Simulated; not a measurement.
The system is CoS.

```
CELL_PARAMETERS angstrom
3.62338 0.00000 0.00000
0.00000 3.62338 0.00000
0.00000 0.00000 5.01289
ATOMIC_POSITIONS crystal
Co 0.50000 0.50000 0.00000
Co 0.00000 0.00000 0.00000
S 0.00000 0.50000 0.23491
S 0.50000 0.00000 0.76509
```

Measurements of this composition are mostly on another form, of space group No. 194.

Base run:

* Program: an electronic-structure code
* Functional: PBE
* Potentials or basis: built-in PAW
* Cutoff: 420 eV (not typed: the program's choice for these potentials)
* k mesh: 6 × 6 × 5
* Occupations: fermi-dirac, width 0.05 eV
* Spin: collinear spin, ferromagnetic start
* Starting moments: [1.0, 1.0, 0.0, 0.0] μB
* Fixed moment: 2 μB

Its results: pressure 5.1 GPa; site moments Co +0.84; S +0.07 μB; largest force 0.582 eV/Å.

Task: The run is repeated on the same cell with these changes: fixed moment from 2 μB to 5 μB; moments at the start from [1.0, 1.0, 0.0, 0.0] to [2.5, 2.5, 0.0, 0.0]. What comes out?

Result: Pressure 17.3 GPa; site moments Co +1.92; S +0.26 μB; largest force 2.392 eV/Å.

Caveats: the total moment is fixed, so each spin has its own Fermi level; the thresholds are loose for stress; forces of over 1 eV/Å show positions far from the minimum, so gaps and moduli don't describe the material at rest (some runs).

Of two timed runs behind this (PBE single point; inputs of 4 atoms), the shorter needed 6.2 s of wall time and the longer 7 s, on 2 threads of Intel Xeon Platinum 8259CL (Skylake/Cascade Lake). Launch command: `dft run input.yaml --threads 2 --pin off --max-ram 5632MiB --backend cpu --events-out ev --progress --plain --runs-dir out`. The hosts were shared, so the times are rough. The program was a development build.
